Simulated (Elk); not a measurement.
**Core levels of PrBi**

```xyz
2
Lattice="0.0000 3.2817 3.2817 3.2817 0.0000 3.2817 3.2817 3.2817 0.0000" Properties=species:S:1:pos:R:3 pbc="T T T"
Pr    3.2817    3.2817    3.2817
Bi    0.0000    0.0000    0.0000
```

Atom numbers follow the list: Pr1, Bi2.

Conventional cell: a = 6.563 Å, b = 6.563 Å, c = 6.563 Å, α = 90.00°, β = 90.00°, γ = 90.00°. Around Pr (atom 1) lie 6 Bi at 3.28 Å. Bi (atom 2) has 6 Pr at 3.28 Å as nearest neighbours.

Structure from Materials Project entry mp-23171 (possibly hypothetical), not relaxed further.

Where the f shell is localised, expect the real compound to differ from this run without U.

Runs of this kind can end on a higher state of the open shell or of the magnetic order, so this needn't be the ground state of the method.

These are results of DFT, PBE, all-electron APW+lo, Dirac cores, scalar-relativistic bands (Elk 11.2.3 with local patches), not measurements.

Numerical set-up: a Γ-centred 9×9×9 k mesh, Fermi–Dirac smearing of 0.0816 eV, R·Kmax = 8 on the mean sphere radius, lmax = 10, spin-polarised from start moments Pr1 up, ending with a cell moment of 2.04 μB; no run of a second program bears this one out, and levels, gaps and moments can depend on Elk's basis and start.

Levels are Kohn–Sham eigenvalues in eV below the Fermi level. Cores are solved by the Dirac equation on point nuclei, without Breit or QED terms; the bands are scalar-relativistic. These are initial-state values: measured binding energies are usually larger (except deep s levels of the heaviest atoms), while splittings and shifts carry over better.

Pr1 (sphere radius 2.80 bohr, 56.69 e inside): 1s 41778.8, 2s 6717.6, 2p1/2 6348.4, 2p3/2 5866.1, 3s 1449.33, 3p1/2 1292.38, 3p3/2 1196.85, 3d3/2 923.14, 3d5/2 902.56, 4s 287.57, 4p1/2 228.79, 4p3/2 208.13, 4d3/2 111.59, 4d5/2 107.94
Bi2 (sphere radius 2.80 bohr, 81.48 e inside): 1s 90517.5, 2s 16244.1, 2p1/2 15604.3, 2p3/2 13284.1, 3s 3916.5, 3p1/2 3628.0, 3p3/2 3108.4, 3d3/2 2636.9, 3d5/2 2526.8, 4s 894.72, 4p1/2 769.35, 4p3/2 641.32, 4d3/2 437.77, 4d5/2 413.88, 4f5/2 149.75, 4f7/2 144.26, 5s 151.90, 5p1/2 108.48, 5p3/2 83.83

Task: What are the spin–orbit splittings of the core shells of Pr1?

Result: 2p 482.3 eV, 3p 95.5 eV, 3d 20.6 eV, 4p 20.7 eV, 4d 3.7 eV.

Timing: the Elk run behind this (2 atoms in its input) needed 6.9 min of wall time on one thread (processor not recorded). The command was `OMP_NUM_THREADS=1 elk`.
